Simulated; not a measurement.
## Bands of BN

```xyz
4
Lattice="2.5040 0.0000 0.0000 -1.2520 2.1685 0.0000 0.0000 0.0000 6.6612" Properties=species:S:1:pos:R:3 pbc="T T T"
B     0.0000    1.4457    1.6653
B     1.2520    0.7228    4.9959
N     0.0000    1.4457    4.9959
N     1.2520    0.7228    1.6653
```

Atom numbers follow the list: B1, B2, N3, N4.

The cell is COD entry 9008997, as deposited and not checked against the literature; nothing was relaxed.

Computed with DFT, PBE, all-electron LAPW, scalar-relativistic.

Settings: a Γ-centred 11×11×4 k mesh, Fermi–Dirac smearing of 0.02 eV, basis error target 1 meV/atom, no spin polarisation.

Points in fractions of the reciprocal vectors of this cell: Γ (0, 0, 0), M (0.5, 0, 0), K (0.333, 0.333, 0), A (0, 0, 0.5), L (0.5, 0, 0.5), H (0.333, 0.333, 0.5). The path joins them by straight lines in the order Γ–M–K–Γ–A–L–H–A–L; legs that retrace an earlier one aren't tabulated. Energies are in eV from the top of the valence band.

Task: Metal or insulator at this level of theory?

Result: An insulator or semiconductor: gap 4.25 eV, indirect from the line M (0.5, 0, 0)–K (0.333, 0.333, 0) to M (0.5, 0, 0).

Task: Tabulate bands 10 to 14, counted from the lowest band of the run, along the path.

Result: 
```csv
k (1/Å),point,band 10,band 11,band 12,band 13,band 14
0.00,Γ,-1.36,-1.33,-1.33,5.22,10.25
0.36,,-2.52,-1.91,-1.87,5.75,10.02
0.72,,-2.99,-2.94,-2.70,7.05,8.76
1.09,,-3.80,-2.78,-1.23,5.89,6.92
1.45,M,-4.11,-1.46,-0.47,4.25,5.60
1.66,,-4.50,-1.35,-0.39,4.32,5.57
1.87,,-5.45,-1.02,-0.20,4.49,5.43
2.08,,-6.54,-0.55,-0.02,4.66,5.15
2.29,K,-7.17,-0.11,-0.11,4.82,4.82
2.70,,-5.86,-1.79,-0.51,5.55,6.09
3.12,,-3.96,-3.90,-2.25,7.73,8.36
3.54,,-2.81,-2.14,-2.10,5.92,9.92
3.96,Γ,-1.36,-1.33,-1.33,5.22,10.25
4.08,,-1.36,-1.33,-1.33,5.40,10.00
4.19,,-1.36,-1.33,-1.33,5.91,9.36
4.31,,-1.35,-1.34,-1.34,6.67,8.50
4.43,A,-1.35,-1.35,-1.35,7.57,7.57
4.79,,-2.53,-1.89,-1.89,7.92,7.92
5.15,,-3.72,-2.96,-2.96,8.16,8.16
5.52,,-3.83,-2.05,-2.05,6.21,6.21
5.88,L,-4.14,-0.94,-0.94,4.71,4.71
6.09,,-4.54,-0.85,-0.85,4.74,4.74
6.30,,-5.49,-0.58,-0.58,4.76,4.76
6.51,,-6.57,-0.23,-0.23,4.71,4.71
6.71,H,-7.18,-0.03,-0.03,4.61,4.61
7.13,,-5.89,-1.16,-1.16,5.67,5.67
7.55,,-3.94,-3.23,-3.23,7.95,7.95
7.97,,-2.81,-2.12,-2.12,8.03,8.03
8.39,A,-1.35,-1.35,-1.35,7.57,7.57
```

Kohn–Sham gaps of semilocal functionals usually fall short of measured ones.

The run behind this (4 atoms in its input) took 28 s of wall time on one thread (processor not recorded). The program was a development build.
